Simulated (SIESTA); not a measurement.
**DyTe in SIESTA: convergence with basis size**

Crystal: DyTe.

```
Dy Te
1.0
     0.00000    3.04600    3.04600
     3.04600    0.00000    3.04600
     3.04600    3.04600    0.00000
Dy Te
1 1
Direct
  0.98477 0.01086 0.01269
  0.50657 0.50018 0.47946
```

The cell isn't the ideal one: atoms moved at random, drawn with an rms of 0.05 Å.

```yaml
Program: SIESTA 5.4.2
Task: single point
Functional: LDA
Potentials_or_basis: PseudoDojo 0.4 standard with PseudoDojo 3+ lanthanides (4f in the core) (PBE and LDA files)
Basis: SZ (energy shift 0.002 Ry)
Grid_cutoff: 800 Ry
Energy_shift: 0.002 Ry
k_mesh: 6 × 6 × 6
Occupations: fermi-dirac, width 0.05 eV
Spin: collinear spin, ferromagnetic start
Starting_moments: "[5.0, 0.0] μB"
```

These are the settings of the first run; the series varies basis size, with any setting tied to it.

Hardware: 1 thread of Arm Neoverse V2 (shared host).

Problem. The values tried are SZ, SZP, DZ, DZP, DZDP, TZP, TZDP, TZTP, loosest first. From which on does the pressure stay within 0.1 GPa of the tightest run that finished?

Solution. From TZDP on.

```
basis size  energy less the tightest run, at zero smearing (meV/atom)  pressure (GPa)  largest force (eV/Å)  SCF cycles  CPU time (s)  peak memory (GiB)
        SZ                                                     562.46           -1.69                 0.985          12            27               0.26
       SZP                                                     137.38           -1.83                 0.894          11            63               0.32
        DZ                                                     247.57           -1.61                 0.879          13            45               0.29
       DZP                                                      72.52           -1.82                 0.868          11            85               0.36
      DZDP                                                      37.56           -1.74                 0.868          11           120               0.41
       TZP                                                      41.80           -2.11                 0.867          11           120               0.41
      TZDP                                                      12.82           -1.97                 0.868          12           180               0.46
      TZTP                                                       0.00           -1.87                 0.865          12           260               0.52
```

Against the tightest run, the largest force stays within 0.005 eV/Å from DZP on. Not settled before the last step: the energy (to 1 meV/atom). The tightest run that finished is the yardstick and may itself not be fully converged.

Caveat, for the tightest run too: the magnetic or orbital state may not be the lowest; semicore shells carry a single zeta, which can move pressures by several GPa and volumes by a few percent; the potentials were made for another functional, which shifts forces and pressure; the basis of atomic orbitals isn't converged, which shifts pressures, moduli and gaps. The state reached can hang on the start; a lower one may exist.
